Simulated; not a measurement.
# RbTe: ab initio molecular dynamics

Method: DFT PBEsol, scalar-relativistic, plane waves, PAW. Cutoff 420 eV, shifted (0.5, 0.5, 0.0 steps) 2×2×1 k-points, Fermi–Dirac smearing of 0.069 eV. The mesh is coarse. No spin polarisation.

16 atoms, starting at 1.02 times the perfect crystal's volume (space group Pbam, the cell as given, not relaxed at this level); Nosé–Hoover thermostat at 800 K, fixed cell; 32 steps of 3 fs. The run is short and not equilibrated.

First frame:

```
Rb Te
1.0
    -5.92223    0.00000    4.92983
     5.92223    0.00000    4.92983
     0.00000   11.26491    0.00000
Rb Te
8 8
Direct
  0.91425 0.58575 0.86596
  0.41425 0.08575 0.86596
  0.08575 0.41425 0.13404
  0.58575 0.91425 0.13404
  0.16425 0.33575 0.63404
  0.66425 0.83575 0.63404
  0.83575 0.66425 0.36596
  0.33575 0.16425 0.36596
  0.92986 0.07014 0.89686
  0.42986 0.57014 0.89686
  0.57014 0.42986 0.10314
  0.07014 0.92986 0.10314
  0.67986 0.32014 0.60314
  0.17986 0.82014 0.60314
  0.82014 0.17986 0.39686
  0.32014 0.67986 0.39686
```

```yaml
Mean_temperature_over_the_second_half: 374 K
Mean_pressure_over_the_second_half_kinetic_part_included: -0.3 GPa
Mean_potential_energy_above_the_perfect_crystal_as_given_at_volume_ratio_1;_besides_heat_the_difference_comes_from_the_volume_2_%_larger;_its_own_run_had_another_smearing_without_effect_beside_its_gap: 61 meV/atom
Drift_of_the_conserved_energy_over_the_run: 0.035 meV/atom
Mean-square_drift_of_Rb_from_first_to_last_step_mean_shift_of_all_atoms_removed: 0.15 Å²
Mean-square_drift_of_Te_from_first_to_last_step_mean_shift_of_all_atoms_removed: 0.06 Å²
```

Pair distribution functions g(r), second half of the run, up to half the cell's height:

| r (Å) | Rb-Rb | Rb-Te | Te-Te |
| --- | --- | --- | --- |
| 2.65 | 0.0 | 0.0 | 0.0 |
| 2.75 | 0.0 | 0.0 | 3.2 |
| 2.85 | 0.0 | 0.0 | 3.1 |
| 2.95 | 0.0 | 0.0 | 0.0 |
| 3.05 | 0.0 | 0.0 | 1.8 |
| 3.15 | 0.0 | 0.0 | 0.0 |
| 3.25 | 0.6 | 1.0 | 0.0 |
| 3.35 | 0.9 | 1.7 | 0.0 |
| 3.45 | 0.0 | 1.9 | 0.0 |
| 3.55 | 0.0 | 3.9 | 0.0 |
| 3.65 | 2.5 | 2.6 | 0.0 |

Along the run (potential energy from its first value; pressure with the kinetic part):

```
t (fs) T (K)  ΔE_pot (meV/atom) P (GPa)
   0.0    800                0.0     -0.9
   3.0    799                0.1     -0.9
   6.0    795                0.6     -0.9
   9.0    789                1.4     -0.9
  12.0    780                2.4     -0.9
  15.0    769                3.8     -0.9
  18.0    755                5.4     -0.9
  21.0    740                7.3     -0.8
  24.0    722                9.5     -0.8
  27.0    703               11.8     -0.8
  30.0    683               14.4     -0.7
  33.0    661               17.2     -0.7
  36.0    638               20.1     -0.7
  39.0    614               23.1     -0.6
  42.0    590               26.2     -0.6
  45.0    565               29.4     -0.5
  48.0    540               32.7     -0.5
  51.0    515               35.9     -0.5
  54.0    490               39.2     -0.4
  57.0    466               42.5     -0.4
  60.0    442               45.7     -0.4
  63.0    420               48.8     -0.3
  66.0    398               51.8     -0.3
  69.0    377               54.8     -0.3
  72.0    358               57.6     -0.3
  75.0    340               60.3     -0.2
  78.0    323               62.8     -0.2
  81.0    308               65.2     -0.2
  84.0    295               67.4     -0.2
  87.0    283               69.4     -0.2
  90.0    273               71.2     -0.1
  93.0    265               72.8     -0.1
  96.0    260               74.2     -0.1
```

Wall-clock times with 16 atoms in the input: PBEsol single point, 3.7 s; PBEsol dynamics run, 65 s. They ran on 4 threads (processor not recorded). Launch command: `dft run input.yaml --threads 4 --pin off --max-ram 5120MiB --backend cpu --events-out ev --progress --plain --runs-dir out`. Each time covers all that its run computed. The program was a development build.
